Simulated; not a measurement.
The polar optical mode of RbCl, worked through

The calculation used DFT LDA, scalar-relativistic, plane waves, PAW. Settings: 420 eV plane-wave cutoff, Γ-centred 6×6×6 mesh, fixed occupations. No spin polarisation. Phonons by linear response, acoustic sum rule imposed.

Relaxed structure:
```
Rb Cl
1.0
     3.78468    0.00000    0.00000
     0.00000    3.78468    0.00000
     0.00000    0.00000    3.78468
Rb Cl
1 1
Direct
  0.00000 0.00000 0.00000
  0.50000 0.50000 0.50000
```

Linear response gives ν_TO = 120.1 cm⁻¹, Born charges ±1.233 e (positive on Rb) and ε∞ = 2.903. The primitive cell holds 54.211 Å³, and the masses are 85.468 and 35.450 amu.

Q: Find ν_LO and the static dielectric constant.

A: The long-wave field adds a restoring force: ω_LO² − ω_TO² = Z*²e²/(ε_vac ε∞ μV). In these units ν_LO² − ν_TO² = 4.92064×10⁷ Z*²/(μ V ε∞) cm⁻², with μ = m₁m₂/(m₁ + m₂) = 25.057 amu: 18980 cm⁻². So ν_LO = √(120.1² + 18980) = 182.7 cm⁻¹, and the run gives 182.7. Lyddane–Sachs–Teller then gives ε0 = ε∞ (ν_LO/ν_TO)² = 6.73, against 6.73 in the run (it forms both from the same three quantities, so the match checks the arithmetic only). Between ν_TO and ν_LO the dielectric function is negative and an undamped crystal reflects fully: a reststrahlen band from 54.7 to 83.3 μm.

Q: What do the Clausius–Mossotti polarisability and the Szigeti charge come to?

A: With the Lorentz local field, α = (3V/4π)(ε∞ − 1)/(ε∞ + 2) = 5.02 Å³ for the pair, and e_S = 3Z*/(ε∞ + 2) = 0.75 e. The Born charge includes the electrons' response to the dipole's own local field, and e_S takes that enhancement out. The Lorentz field assumes point-like polarisable ions, a fair picture at this small ε∞.

Q: How strongly does a slow electron couple to the LO mode?

A: For one isotropic parabolic band, Fröhlich's constant is α_F = (1/ε∞ − 1/ε0) √(m* Ry/ħω_LO), with Ry = 13.606 eV, ħω_LO = 22.7 meV and m* in free-electron masses: α_F = 0.1958 × 24.51 × √m* = 4.80 √m*. The band mass isn't part of this run; for m* = 0.1, 0.3 and 1 it gives 1.52, 2.63, 4.80. In weak coupling the polaron lies α_F ħω_LO below the band edge (60 meV at m* = 0.3) with a mass m*(1 + α_F/6); past α_F of about 5 or 6 that expansion fails. A semilocal functional's ε∞ tends to be too large, which taken alone lowers α_F.

This CsCl-type form isn't the usual stable structure of the compound.

Cost: the LDA phonon run behind this took 8.2 s of wall time on one thread (processor not recorded). The program was a development build.
